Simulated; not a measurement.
## CdSe with phosphorus replacing Se — gradients around a point defect

Defect: phosphorus replacing Se, cell charge -1, 32 atoms; a supercell of CdSe (wurtzite type, P6_3mc) built from a structure deposited in the COD, with the ions relaxed around the defect (PBE).

Space group P3m1 (No. 156); a = 8.6000, c = 14.0400 Å, γ = 120.00°.

| site | Wyckoff | site symmetry | x | y | z |
| --- | --- | --- | --- | --- | --- |
| Cd1 | 1a | 3m. | 0.0000 | 0.0000 | 0.0158 |
| Cd2 | 1a | 3m. | 0.0000 | 0.0000 | 0.4998 |
| Cd3 | 3d | .m. | 0.0045 | 0.5022 | 0.0053 |
| Cd4 | 3d | .m. | 0.9984 | 0.4992 | 0.5006 |
| Cd9 | 3d | .m. | 0.1562 | 0.8438 | 0.2483 |
| Cd10 | 3d | .m. | 0.1669 | 0.8331 | 0.7526 |
| Cd15 | 1c | 3m. | 0.6667 | 0.3333 | 0.2437 |
| Cd16 | 1c | 3m. | 0.6667 | 0.3333 | 0.7569 |
| P | 1a | 3m. | 0.0000 | 0.0000 | 0.1914 |
| Se18 | 1a | 3m. | 0.0000 | 0.0000 | 0.6889 |
| Se19 | 3d | .m. | 0.0062 | 0.5031 | 0.1926 |
| Se20 | 3d | .m. | 0.9982 | 0.4991 | 0.6895 |
| Se25 | 3d | .m. | 0.1672 | 0.8328 | 0.4395 |
| Se26 | 3d | .m. | 0.1652 | 0.8348 | 0.9395 |
| Se31 | 1c | 3m. | 0.6667 | 0.3333 | 0.4357 |
| Se32 | 1c | 3m. | 0.6667 | 0.3333 | 0.9439 |

One atom of each set is listed.

All values are calculated (DFT, PBE, plane waves and PAW, scalar-relativistic, 420 eV cutoff, Γ-centred 3×3×2 k-points, Fermi–Dirac smearing 0.01 eV, cell charge -1), not measured.

V_zz is the principal component of the electric field gradient with the largest magnitude, and η = (V_xx − V_yy)/V_zz.

The last gradient column comes from a run on the pure host: its own cell of 4 atoms at the same lattice, PBE, 9×9×5 k-points, ions relaxed with PBE. Small differences can come from the two k-meshes.

(1) List the sites by distance from the defect with their parameters.

Answers

(1) The run is not spin-polarised.

```json
{"site": "P", "atoms alike": "1", "distance (Å)": "0.00", "to the next image (Å)": "8.60", "V_zz (10²¹ V/m²)": "0.63", "η": "0.00", "V_zz (η) in the pure host": "Se 0.29 (0.00)"}
{"site": "Cd9", "atoms alike": "3", "distance (Å)": "2.46", "to the next image (Å)": "6.73", "V_zz (10²¹ V/m²)": "-10.42", "η": "0.15", "V_zz (η) in the pure host": "0.079 (0.00)"}
{"site": "Cd1", "atoms alike": "1", "distance (Å)": "2.47", "to the next image (Å)": "8.95", "V_zz (10²¹ V/m²)": "-10.57", "η": "0.00", "V_zz (η) in the pure host": "0.079 (0.00)"}
{"site": "Se25", "atoms alike": "3", "distance (Å)": "4.28", "to the next image (Å)": "7.43", "V_zz (10²¹ V/m²)": "-2.96", "η": "0.20", "V_zz (η) in the pure host": "0.29 (0.00)"}
{"site": "Se19", "atoms alike": "3", "distance (Å)": "4.30", "to the next image (Å)": "4.30", "V_zz (10²¹ V/m²)": "2.59", "η": "0.96", "V_zz (η) in the pure host": "0.29 (0.00)"}
{"site": "Se26", "atoms alike": "3", "distance (Å)": "4.31", "to the next image (Å)": "7.48", "V_zz (10²¹ V/m²)": "-2.72", "η": "0.89", "V_zz (η) in the pure host": "0.29 (0.00)"}
{"site": "Cd16", "atoms alike": "1", "distance (Å)": "7.87", "to the next image (Å)": "7.87", "V_zz (10²¹ V/m²)": "-1.55", "η": "0.00", "V_zz (η) in the pure host": "0.079 (0.00)"}
{"site": "Se20", "atoms alike": "3", "distance (Å)": "8.21", "to the next image (Å)": "8.21", "V_zz (10²¹ V/m²)": "0.25", "η": "0.19", "V_zz (η) in the pure host": "0.29 (0.00)"}
```

The nearest sites are listed, then the nearest (where missing) and the farthest of each element: 8 of 16 sites, with |V_zz| up to 4.26 on the others.

Against the pure host, among the host's own atoms, the gradient tensor moves most on Cd1 at 2.47 Å, by 10.65 along its most changed direction (V_zz from 0.079 to -10.57); on Se20, the farthest listed (8.21 Å), it moves by 0.30. On Cd9, Se26 and Se20 the largest value lies along another axis than in the host, so the two V_zz can't be compared directly. On Cd1, Se25 and Cd16 the defect's part outweighs the host's, and V_zz turns sign along the same axis.

The impurity has 4 Cd at 2.46–2.47 Å.

The defect repeats with the cell of 32 atoms, so it feels its images. Se19, Cd16 and Se20 lie about as near to a second image as to the first, so V_zz and η there (zeros too) aren't those beside a lone defect. The relaxation keeps the site symmetry 3m of the start, so the impurity can move only along its axis; a start off the site could end lower. A uniform background compensates the cell's charge. Without spin–orbit coupling (the program notes it for Cd) the gradients can shift by some per cent, and by up to a factor of two as the program warns. With a gap of 0.4 eV on this mesh, small gradients can still move by 0.1 × 10²¹ V/m² or more as the k-mesh gets denser. Where η is near 1 the sign of V_zz means little.

Of two timed runs behind this (inputs of 4 to 32 atoms), the shorter needed 80 s of wall time and the longer 4.2 min, on 1 to 4 threads of Arm Neoverse N1 or Arm Neoverse V2. Launch command of the longer: `dft run input.yaml --threads 4 --pin off --max-ram 8192MiB --backend cpu --events-out ev --progress --plain --runs-dir out`. The machines were shared with other jobs. The program was a development build.
